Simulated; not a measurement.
**Bi: the effect of functional**

Crystal: Bi.

```
CELL_PARAMETERS angstrom
3.19461 0.00000 0.00000
0.00000 3.17810 0.00000
-0.07937 0.00000 6.35680
ATOMIC_POSITIONS crystal
Bi 0.54425 0.00000 0.74958
Bi 0.45575 0.00000 0.25042
```

This isn't the form of Bi at room conditions, which is rhombohedral.

The cell isn't the ideal one: volume scaled by 0.96.

Alike in all runs:

- Program: an electronic-structure code
- Task: single point
- Potentials or basis: all-electron LAPW, scalar-relativistic
- Cutoff: 195 eV (chosen from the basis error)
- Basis error allowed: 0.001 eV/atom
- k mesh: 8 × 8 × 4
- Occupations: fermi-dirac, width 0.05 eV
- Spin: no spin polarisation

Question: One run gave: pressure 1.9 GPa; largest force 0.02 eV/Å. Which functional did it use?
A. LDA
B. r2SCAN
C. PBEsol

Answer: C.

```tsv
functional	pressure (GPa)	largest force (eV/Å)
LDA	0.5	0.01
PBEsol	1.9	0.02
r2SCAN	3.7	0.02
```

Timing: 3 timed runs behind this (inputs of 2 atoms) took 21 to 25 s of wall time each, on one thread of Intel Xeon Platinum 8488C (Sapphire Rapids). The hosts were shared with other jobs. The program was a development build.
